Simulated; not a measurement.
# ZrS2 (P-3m1): further runs

One crystal, ZrS2, is run at these levels: LDA+D3(BJ)+ATM, r2SCAN+rVV10, PBE+D3(BJ)+ATM; tasks: single point, relaxation of the atoms.

Everything below comes from runs of the program. Logs are shortened: lines on timing, memory, paths and dates and some standing lists are left out, and cuts for length are marked.

## Step 1: Starting point

Symmetry: P-3m1, No. 164, trigonal system. Conventional cell: a = 3.691 Å, b = 3.691 Å, c = 6.041 Å, α = 90.00°, β = 90.00°, γ = 120.00°. Around Zr (site symmetry -3m) lie 6 S at 2.57 Å. S (site symmetry 3m) has 3 Zr at 2.57 Å as nearest neighbours.

The cell is a database's computed one.

## Step 2: Single point, LDA+D3(BJ)+ATM, spin-orbit coupling, no magnetisation (atoms moved at random, drawn with an rms of 0.05 Å)

run.py

```python
import json

import ase.io
import numpy as np

import dft as az

atoms = ase.io.read("ZrS2.cif")
atoms.info.pop("occupancy", None)

calculation = (
    az.Crystal.from_ase(atoms)
    .calculation()
    .kpoints(6, 6, 4)
    .functional("lda", dispersion="d3bjatm")
    .pseudopotentials(kind="paw_fr")
    .spin("noncollinear", soc=True)
    .occupations(method="gaussian", width=0.1)
    .forces()
    .stress()
    .band_table(publish=True)
)
outcome = calculation.run(threads=2, events_out="events.jsonl")

report = outcome.report
for line in open("events.jsonl"):
    event = json.loads(line)
    if event["event"] == "scf_iter":
        d = event["data"]
        print(f"SCF {d['iter']:3d}  HF = {d['harris_foulkes_ev']:.6f} eV  dr2 = {d['dr2_ev']:.2e} eV")
    elif event["event"] in ("relax_step", "md_step"):
        d = event["data"]
        print(f"{event['event']} {d['step']:3d}  E = {d['lagrangian_ev']:.6f} eV")
np.set_printoptions(precision=5, suppress=True, linewidth=110)
print("converged:", report["converged"], "after", report["n_iterations"], "iterations")
print(f"free energy {report['free_energy_ev']:.6f} eV, Fermi level {report['fermi_energy_ev']:.4f} eV")
for key in ("band_edges_ev", "magnetization_mub", "site_moments_mub", "site_moments_nc_mub", "forces_ev_ang",
                "stress_gpa"):
    if report.get(key) is not None:
        print(key, np.array(report[key]), sep="\n")
```

ZrS2.cif

```cif
data_ZrS2
_cell_length_a 3.69138255
_cell_length_b 3.69138255
_cell_length_c 6.04107701
_cell_angle_alpha 90.00000000
_cell_angle_beta 90.00000000
_cell_angle_gamma 120.00000000
_space_group_name_H-M_alt 'P1'
_space_group_name_Hall 'P 1'
_space_group_IT_number 1
loop_
_space_group_symop_operation_xyz
'x,y,z'
loop_
_atom_site_label
_atom_site_type_symbol
_atom_site_symmetry_multiplicity
_atom_site_Wyckoff_symbol
_atom_site_fract_x
_atom_site_fract_y
_atom_site_fract_z
_atom_site_occupancy
Zr1 Zr 1 a 0.0139720000 -0.0051780000 -0.0016820000 1
S1 S 1 a 0.3548770000 0.6957150000 0.2378090000 1
S2 S 1 a 0.6612230000 0.3270740000 0.7615100000 1
```

Potentials or basis: built-in PAW.

On the command line:

```bash
python run.py
```

The log of the run:

```text
DeckWarning: basis.ecutwfc = 420 eV, auto-derived from the records' recommended cutoffs: set by Zr (normal level)
DeckWarning: the engine holds no damping parameters fitted to this dispersion correction and functional, so the run takes those fitted to pbe (hamiltonian.dispersion, under Limitations)
PlacementWarning: RAYON_NUM_THREADS=2 ignored (pool sized by the plan → 2); use plan(threads=…)
SCF   1  HF = -5824.168539 eV  dr2 = 5.54e+00 eV
SCF   2  HF = -5823.393742 eV  dr2 = 1.82e+00 eV
SCF   3  HF = -5822.966824 eV  dr2 = 1.48e-01 eV
SCF   4  HF = -5822.930508 eV  dr2 = 1.10e-02 eV
SCF   5  HF = -5822.928910 eV  dr2 = 5.16e-04 eV
SCF   6  HF = -5822.929052 eV  dr2 = 1.60e-05 eV
SCF   7  HF = -5822.929058 eV  dr2 = 7.29e-07 eV
SCF   8  HF = -5822.929058 eV  dr2 = 9.24e-08 eV
converged: True after 8 iterations
free energy -5822.929058 eV, Fermi level 6.6609 eV
band_edges_ev
[6.21307 7.10729]
magnetization_mub
0.0
site_moments_nc_mub
[[0. 0. 0.]
 [0. 0. 0.]
 [0. 0. 0.]]
forces_ev_ang
[[-0.166    0.04415  0.05197]
 [-0.02667 -0.38308 -0.27079]
 [ 0.19268  0.33892  0.2191 ]]
stress_gpa
[[-6.30539  0.20084 -0.69545]
 [ 0.20084 -7.67427 -2.31059]
 [-0.69545 -2.31059 -5.27965]]
```

engine_input.yaml:

```text
crystal:
  lattice:
    - [3.69138255, 0.0, 0.0]
    - [-1.8456912749999992, 3.1968310633865813, 0.0]
    - [0.0, 0.0, 6.04107701]
  atoms:
    - { symbol: Zr, position: [0.013972000000000014, 0.994822, 0.998318] }
    - { symbol: S, position: [0.35487700000000005, 0.695715, 0.23780900000000002] }
    - { symbol: S, position: [0.661223, 0.327074, 0.7615100000000001] }
kpoints:
  mp_grid:
    grid: [6, 6, 4]
hamiltonian:
  xc: lda
  dispersion: d3bjatm
  pseudopotentials:
    kind: paw_fr
magnetization:
  noncollinear: true
  spin_orbit: true
scf:
  occupations:
    method: gaussian
    width: 0.1
output:
  forces: true
  stress: true
  eigenvalues: true
```

It took 20 s on 2 threads of Arm Neoverse V2, shared host; peak memory 0.78 GiB.

What came out:

```
Free energy            : -5822.9291 eV
Pressure               : -6.4 GPa
Largest force          : 0.470 eV/Å
Band gap on the k mesh : 0.89 eV, indirect (least direct gap 1.48 eV)
```

Forces in eV/Å, atoms in the order of the input:
```
Zr  -0.166  0.044  0.052
S   -0.027 -0.383 -0.271
S    0.193  0.339  0.219
```

Levels at points of the mesh, in eV from the valence-band top:
```tsv
k point	band 20	band 21	band 22	band 23	band 24	band 25	band 26	band 27	band 28	band 29
(0.00, 0.00, 0.00)	-0.20	-0.09	-0.09	0.00	0.00	1.48	1.48	1.61	1.61	2.33
(0.00, 0.00, -0.50)	-1.64	-0.26	-0.26	-0.17	-0.17	1.45	1.45	1.58	1.58	2.65
(0.00, -0.50, 0.00)	-2.50	-1.56	-1.56	-1.14	-1.14	1.19	1.19	3.16	3.16	3.47
(0.00, -0.50, -0.50)	-2.21	-0.97	-0.97	-0.68	-0.68	1.03	1.03	3.15	3.15	3.46
(-0.50, 0.00, 0.00)	-2.27	-1.77	-1.77	-1.16	-1.16	1.06	1.06	3.13	3.13	3.40
(-0.50, 0.00, -0.50)	-2.23	-1.01	-1.01	-0.84	-0.84	0.89	0.89	3.12	3.12	3.40
(-0.50, -0.50, 0.00)	-2.31	-1.72	-1.72	-1.15	-1.15	1.10	1.10	3.13	3.13	3.43
(-0.50, -0.50, -0.50)	-2.21	-0.98	-0.98	-0.80	-0.80	0.93	0.93	3.13	3.13	3.42
```

Caveat: the dispersion damping was fitted for another functional or another form of the correction. A k mesh can miss the band edges.

## Step 3: Single point, r2SCAN+rVV10, spin-orbit coupling, no magnetisation

Changes to run.py since step 2:

```diff
@@ -13,7 +13,11 @@
     .calculation()
-    .kpoints(6, 6, 4)
-    .functional("lda", dispersion="d3bjatm")
+    .kpoints(8, 8, 5)
+    .functional("r2scan", dispersion="rvv10")
     .pseudopotentials(kind="paw_fr")
     .spin("noncollinear", soc=True)
-    .occupations(method="gaussian", width=0.1)
+    .occupations(method="fixed")
+    .density()
+    .potential()
+    .output_files(volumetric_format="npy")
+    .electron_localization_function()
     .forces()
@@ -37,3 +41,3 @@
 for key in ("band_edges_ev", "magnetization_mub", "site_moments_mub", "site_moments_nc_mub", "forces_ev_ang",
-                "stress_gpa"):
+                "stress_gpa", "kpoints_frac", "eigenvalues_ev"):
     if report.get(key) is not None:
```

Changes to ZrS2.cif since step 2:

```diff
@@ -22,4 +22,4 @@
 _atom_site_occupancy
-Zr1 Zr 1 a 0.0139720000 -0.0051780000 -0.0016820000 1
-S1 S 1 a 0.3548770000 0.6957150000 0.2378090000 1
-S2 S 1 a 0.6612230000 0.3270740000 0.7615100000 1
+Zr1 Zr 1 a 0.0000000000 0.0000000000 0.0000000000 1
+S1 S 1 a 0.3333333333 0.6666666667 0.2379099700 1
+S2 S 1 a 0.6666666667 0.3333333333 0.7620900300 1
```

Potentials or basis: built-in PAW.

On the command line:

```bash
python run.py
```

The log of the run:

```text
DeckWarning: basis.ecutwfc = 500 eV, auto-derived from the records' recommended cutoffs: set by Zr (their level for a meta-GGA)
PlacementWarning: RAYON_NUM_THREADS=2 ignored (pool sized by the plan → 2); use plan(threads=…)
SCF   1  HF = -6004.402227 eV  dr2 = 3.51e+00 eV
SCF   2  HF = -6004.053954 eV  dr2 = 1.36e+00 eV
SCF   3  HF = -6003.829531 eV  dr2 = 9.06e-02 eV
SCF   4  HF = -6003.832734 eV  dr2 = 1.01e-02 eV
SCF   5  HF = -6003.833974 eV  dr2 = 3.08e-04 eV
SCF   6  HF = -6003.834072 eV  dr2 = 2.01e-05 eV
SCF   7  HF = -6003.834096 eV  dr2 = 9.60e-07 eV
SCF   8  HF = -6003.834097 eV  dr2 = 3.01e-08 eV
converged: True after 8 iterations
free energy -6003.834097 eV, Fermi level 6.2153 eV
band_edges_ev
[6.21531 7.55843]
magnetization_mub
0.0
site_moments_nc_mub
[[0. 0. 0.]
 [0. 0. 0.]
 [0. 0. 0.]]
forces_ev_ang
[[ 0.       0.       0.     ]
 [-0.      -0.       0.01888]
 [ 0.       0.      -0.01888]]
stress_gpa
[[-0.84589  0.       0.     ]
 [ 0.      -0.84589 -0.     ]
 [ 0.      -0.      -0.77217]]
kpoints_frac
[[ 0.     0.     0.   ]
 [ 0.     0.     0.2  ]
 [ 0.     0.     0.4  ]
 [ 0.     0.125  0.   ]
 [ 0.     0.125  0.2  ]
 [ 0.     0.125  0.4  ]
 [ 0.     0.125 -0.4  ]
[... 30 lines left out ...]
 [ 0.25   0.375  0.   ]
 [ 0.25   0.375  0.2  ]
 [ 0.25   0.375  0.4  ]]
eigenvalues_ev
[[-44.41132 -44.41132 -22.87135 ...   9.00718  11.54991  11.54991]
 [-44.41133 -44.41133 -22.87141 ...   9.17834  11.649    11.649  ]
 [-44.41133 -44.41133 -22.87147 ...   9.34497  11.81765  11.81765]
 ...
 [-44.39082 -44.39082 -22.95072 ...   9.77898  11.40169  11.40169]
 [-44.39083 -44.39083 -22.95075 ...   9.76478  11.46151  11.46151]
 [-44.39083 -44.39083 -22.95075 ...   9.69954  11.59966  11.59966]]
```

Wall time 31 s (2 threads of Arm Neoverse V2, shared host); peak memory 0.96 GiB.

Results:

```
Free energy            : -6003.8341 eV
Pressure               : -0.8 GPa
Largest force          : 0.019 eV/Å
Band gap on the k mesh : 1.34 eV, indirect (least direct gap 1.92 eV)
```

Forces in eV/Å, atoms in the order of the input:
```
Zr   0.000  0.000  0.000
S    0.000  0.000  0.019
S    0.000  0.000 -0.019
```

Caveat: odd divisions of the mesh miss points on the zone boundary, where band edges often lie, so the gap on the mesh can be too wide; the PAW data sets were made with another functional, which shifts forces and pressure a little.

## Step 4: Relaxation of the atoms, PBE+D3(BJ)+ATM (atoms moved at random, drawn with an rms of 0.1 Å)

Changes to run.py since step 3:

```diff
@@ -7,4 +7,3 @@
 
-atoms = ase.io.read("ZrS2.cif")
-atoms.info.pop("occupancy", None)
+atoms = ase.io.read("POSCAR", format="vasp")
 
@@ -13,14 +12,12 @@
     .calculation()
-    .kpoints(8, 8, 5)
-    .functional("r2scan", dispersion="rvv10")
-    .pseudopotentials(kind="paw_fr")
-    .spin("noncollinear", soc=True)
-    .occupations(method="fixed")
-    .density()
-    .potential()
-    .output_files(volumetric_format="npy")
-    .electron_localization_function()
+    .basis(cutoff=500.0)
+    .kpoints(6, 6, 4)
+    .functional("pbe", dispersion="d3bjatm")
+    .pseudopotentials(kind="paw", accuracy="standard", xc_functional="lda")
+    .scf(algorithm="direct_min")
+    .occupations(method="gaussian", width=0.15)
+    .eigensolver(kind="davidson")
+    .relax(force_tolerance=0.01, max_steps=40)
     .forces()
     .stress()
-    .band_table(publish=True)
 )
@@ -41,3 +38,3 @@
 for key in ("band_edges_ev", "magnetization_mub", "site_moments_mub", "site_moments_nc_mub", "forces_ev_ang",
-                "stress_gpa", "kpoints_frac", "eigenvalues_ev"):
+                "stress_gpa"):
     if report.get(key) is not None:
```

POSCAR

```
ZrS2
1.0
    3.6913825498      0.0000000000      0.0000000000
   -1.8456912749      3.1968310632      0.0000000000
    0.0000000000      0.0000000000      6.0410770100
Zr S
1 2
Direct
    0.0034150000      0.0044790000     -0.0145470000
    0.3299680000      0.6680130000      0.2335290000
    0.6697580000      0.3359230000      0.7521730000
```

Potentials or basis: JTH PAW LDA.

On the command line:

```bash
python run.py
```

Wall time 28 s (2 threads of Arm Neoverse V2, shared host); peak memory 0.61 GiB.

Results (log left out):

```
Free energy                  : -5984.5881 eV
Energy gained by relaxing    : 5.3 meV/atom
Ionic steps                  : 4
Pressure after relaxing      : -1.9 GPa
Largest force after relaxing : 0.010 eV/Å
Band gap on the k mesh       : 1.06 eV, indirect (least direct gap 1.64 eV)
```

Forces on the atoms (eV/Å):
```
Zr  -0.005 -0.006 -0.006
S    0.002  0.003  0.004
S    0.003  0.003  0.002
```

Stress tensor (GPa, compression positive):
```
-2.12  0.00  0.00
 0.00 -2.12  0.00
 0.00  0.00 -1.31
```

Step by step:
| step | energy change (eV) | largest force (eV/Å) |
| --- | --- | --- |
| 1 | 0.0000 | 0.6023 |
| 2 | -0.0071 | 0.3980 |
| 3 | -0.0160 | 0.0094 |
| 4 | -0.0160 | 0.0098 |

Final structure:
```
Zr S
1.0
     3.69138    0.00000    0.00000
    -1.84569    3.19683    0.00000
     0.00000    0.00000    6.04108
Zr S
1 2
Direct
  0.00164 0.00330 0.99043
  0.33410 0.66921 0.22899
  0.66740 0.33590 0.75174
```

Levels at points of the mesh, in eV from the valence-band top:
```
              k point  band 10  band 11  band 12  band 13  band 14  band 15
   (0.00, 0.00, 0.00)    -0.04    -0.04     0.00     1.64     1.64     2.46
  (0.00, 0.00, -0.50)    -1.53    -0.14    -0.14     1.61     1.61     2.77
  (0.00, -0.50, 0.00)    -2.31    -1.61    -1.11     1.23     3.29     3.55
 (0.00, -0.50, -0.50)    -2.16    -0.92    -0.75     1.06     3.28     3.55
  (-0.50, 0.00, 0.00)    -2.31    -1.61    -1.11     1.23     3.29     3.55
 (-0.50, 0.00, -0.50)    -2.16    -0.92    -0.75     1.06     3.28     3.55
 (-0.50, -0.50, 0.00)    -2.31    -1.61    -1.11     1.23     3.29     3.55
(-0.50, -0.50, -0.50)    -2.16    -0.92    -0.75     1.06     3.28     3.55
```

Caveat: the PAW data sets were made with another functional, which shifts forces and pressure a little; the cutoff lies under the one recommended for these potentials; the thresholds are loose for stress.

## Step 5: Overview

```csv
task,level,potentials or basis,spin,cell,k mesh,cutoff (eV),smearing,other keys,gap on the mesh (eV),pressure (GPa),largest force (eV/Å)
single point,LDA+D3(BJ)+ATM,built-in PAW,"SOC, no magnetisation","atoms moved at random, drawn with an rms of 0.05 Å",6 × 6 × 4,420,gaussian 0.1 eV,-,0.89,-6.4,0.47
single point,r2SCAN+rVV10,built-in PAW,"SOC, no magnetisation",as given,8 × 8 × 5,500,fixed,-,1.34,-0.8,0.02
relaxation of the atoms,PBE+D3(BJ)+ATM,JTH PAW LDA,off,"atoms relaxed from: atoms moved at random, drawn with an rms of 0.1 Å",6 × 6 × 4,500,gaussian 0.15 eV,scf.algorithm = direct_min; basis.ecutwfc = 500 eV; …,1.06,-1.9,0.01
```

Caveats: the PAW data sets were made with another functional, which shifts forces and pressure a little (some runs); the dispersion damping was fitted for another functional or another form of the correction (some runs); odd divisions of the mesh miss points on the zone boundary, where band edges often lie, so the gap on the mesh can be too wide (some runs); the cutoff lies under the one recommended for these potentials (some runs); the thresholds are loose for stress (some runs).

Absolute energies hang on the potentials; compare differences alone.

## Step 6: Against experiment

Step 3. The gap isn't set beside the measured one, since this odd mesh misses points on the zone boundary.
